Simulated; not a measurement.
A relaxation of cell and atoms of AlBO3 (R-3c) from a database of computed structures with the program, at the level PBE. The input holds the cell as the database lists it.

```yaml
crystal:
  lattice:
    - [2.2527388923, 1.3006194059, 4.6343052851]
    - [-2.2527388923, 1.3006194059, 4.6343052851]
    - [0.0, -2.6012388118, 4.6343052851]
  atoms:
    - { symbol: Al, position: [0.5, 0.5, 0.5] }
    - { symbol: Al, position: [0.0, 0.0, 0.0] }
    - { symbol: B, position: [0.75, 0.75, 0.75] }
    - { symbol: B, position: [0.25, 0.25, 0.25] }
    - { symbol: O, position: [0.75, 0.442096, 0.057904] }
    - { symbol: O, position: [0.442096, 0.057904, 0.75] }
    - { symbol: O, position: [0.942096, 0.25, 0.557904] }
    - { symbol: O, position: [0.25, 0.557904, 0.942096] }
    - { symbol: O, position: [0.557904, 0.942096, 0.25] }
    - { symbol: O, position: [0.057904, 0.75, 0.442096] }
kpoints:
  mp_grid: { grid: [6, 6, 6] }
hamiltonian:
  xc: pbe
scf:
  occupations: { method: fermi_dirac, width: 0.02 }
relax:
  f_tol: 0.005
  cell: {}
```

The trajectory has 6 recorded frames, each with fractional positions and then forces in eV/Å along x, y and z. The last, and any step after a large change of cell, is solved on a basis re-selected at its cell; pressure is positive in compression.

Step 1: energy 0.0 meV/atom from step 1, largest force component 0.054 eV/Å, pressure +0.02 GPa; a = 5.314 Å, b = 5.314 Å, c = 5.314 Å, α = 50.16°, β = 50.16°, γ = 50.16°
```
Al 0.5000 0.5000 0.5000     0.000   0.000   0.000
Al 0.0000 0.0000 0.0000     0.000   0.000   0.000
B  0.7500 0.7500 0.7500     0.000   0.000   0.000
B  0.2500 0.2500 0.2500     0.000   0.000   0.000
O  0.7500 0.4421 0.0579    -0.027   0.046   0.000
O  0.4421 0.0579 0.7500     0.054   0.000   0.000
O  0.9421 0.2500 0.5579     0.027   0.046   0.000
O  0.2500 0.5579 0.9421     0.027  -0.046   0.000
O  0.5579 0.9421 0.2500    -0.054   0.000   0.000
O  0.0579 0.7500 0.4421    -0.027  -0.046   0.000
```

Step 2: energy 0.0 meV/atom from step 1, largest force component 0.026 eV/Å, pressure +0.03 GPa; a = 5.319 Å, b = 5.319 Å, c = 5.319 Å, α = 50.10°, β = 50.10°, γ = 50.10°
```
Al 0.5000 0.5000 0.5000     0.000   0.000   0.000
Al 0.0000 0.0000 0.0000     0.000   0.000   0.000
B  0.7500 0.7500 0.7500     0.000   0.000   0.000
B  0.2500 0.2500 0.2500     0.000   0.000   0.000
O  0.7500 0.4422 0.0578    -0.013   0.023   0.000
O  0.4422 0.0578 0.7500     0.026   0.000   0.000
O  0.9422 0.2500 0.5578     0.013   0.023   0.000
O  0.2500 0.5578 0.9422     0.013  -0.023   0.000
O  0.5578 0.9422 0.2500    -0.026   0.000   0.000
O  0.0578 0.7500 0.4422    -0.013  -0.023   0.000
```

Step 3: energy 0.0 meV/atom from step 1, largest force component 0.003 eV/Å, pressure +0.02 GPa; a = 5.319 Å, b = 5.319 Å, c = 5.319 Å, α = 50.11°, β = 50.11°, γ = 50.11°
```
Al 0.5000 0.5000 0.5000     0.000   0.000   0.000
Al 0.0000 0.0000 0.0000     0.000   0.000   0.000
B  0.7500 0.7500 0.7500     0.000   0.000   0.000
B  0.2500 0.2500 0.2500     0.000   0.000   0.000
O  0.7500 0.4423 0.0577    -0.001   0.002   0.000
O  0.4423 0.0577 0.7500     0.003   0.000   0.000
O  0.9423 0.2500 0.5577     0.001   0.002   0.000
O  0.2500 0.5577 0.9423     0.001  -0.002   0.000
O  0.5577 0.9423 0.2500    -0.003   0.000   0.000
O  0.0577 0.7500 0.4423    -0.001  -0.002   0.000
```

Step 4: energy 0.0 meV/atom from step 1, largest force component 0.003 eV/Å, pressure +0.03 GPa; a = 5.319 Å, b = 5.319 Å, c = 5.319 Å, α = 50.11°, β = 50.11°, γ = 50.11°
```
Al 0.5000 0.5000 0.5000     0.000   0.000   0.000
Al 0.0000 0.0000 0.0000     0.000   0.000   0.000
B  0.7500 0.7500 0.7500     0.000   0.000   0.000
B  0.2500 0.2500 0.2500     0.000   0.000   0.000
O  0.7500 0.4423 0.0577    -0.001   0.002   0.000
O  0.4423 0.0577 0.7500     0.003   0.000   0.000
O  0.9423 0.2500 0.5577     0.001   0.002   0.000
O  0.2500 0.5577 0.9423     0.001  -0.002   0.000
O  0.5577 0.9423 0.2500    -0.003   0.000   0.000
O  0.0577 0.7500 0.4423    -0.001  -0.002   0.000
```

Step 5: energy 0.0 meV/atom from step 1, largest force component 0.000 eV/Å, pressure 0.00 GPa; a = 5.320 Å, b = 5.320 Å, c = 5.320 Å, α = 50.10°, β = 50.10°, γ = 50.10°
```
Al 0.5000 0.5000 0.5000     0.000   0.000   0.000
Al 0.0000 0.0000 0.0000     0.000   0.000   0.000
B  0.7500 0.7500 0.7500     0.000   0.000   0.000
B  0.2500 0.2500 0.2500     0.000   0.000   0.000
O  0.7500 0.4423 0.0577     0.000   0.000   0.000
O  0.4423 0.0577 0.7500     0.000   0.000   0.000
O  0.9423 0.2500 0.5577     0.000   0.000   0.000
O  0.2500 0.5577 0.9423     0.000   0.000   0.000
O  0.5577 0.9423 0.2500     0.000   0.000   0.000
O  0.0577 0.7500 0.4423     0.000   0.000   0.000
```

Step 6: energy 0.0 meV/atom from step 1, largest force component 0.000 eV/Å, pressure 0.00 GPa; a = 5.320 Å, b = 5.320 Å, c = 5.320 Å, α = 50.10°, β = 50.10°, γ = 50.10°
```
Al 0.5000 0.5000 0.5000     0.000   0.000   0.000
Al 0.0000 0.0000 0.0000     0.000   0.000   0.000
B  0.7500 0.7500 0.7500     0.000   0.000   0.000
B  0.2500 0.2500 0.2500     0.000   0.000   0.000
O  0.7500 0.4423 0.0577     0.000   0.000   0.000
O  0.4423 0.0577 0.7500     0.000   0.000   0.000
O  0.9423 0.2500 0.5577     0.000   0.000   0.000
O  0.2500 0.5577 0.9423     0.000   0.000   0.000
O  0.5577 0.9423 0.2500     0.000   0.000   0.000
O  0.0577 0.7500 0.4423     0.000   0.000   0.000
```

In 4 steps the volume changed by +0.1 %; between the first SCF and the last, each on a basis chosen for its cell, the energy fell by 0.0 meV an atom. Final cell: it is trigonal, R-3c (No. 167); conventional cell a = 4.505 Å, c = 13.921 Å, 8.16 Å³ an atom. Al is surrounded by 6 O at 1.95 Å; B is surrounded by 3 O at 1.39 Å; O is surrounded by 1 B at 1.39 Å and 2 Al at 1.95 Å.

Command: `dft run input.yaml --threads 4 --pin off --max-ram 6451MiB --backend cpu --events-out ev --progress --plain --runs-dir out`.

Task: What wall time did it need on 4 threads of Intel(R) Xeon(R) Processor @ 2.50GHz (Skylake/Cascade Lake) (shared host), load about 0.9 per core, and what peak of host memory did it reach?

Result: About 34 s, with a peak of 0.46 GiB.

Calculated for a static, non-magnetic cell.
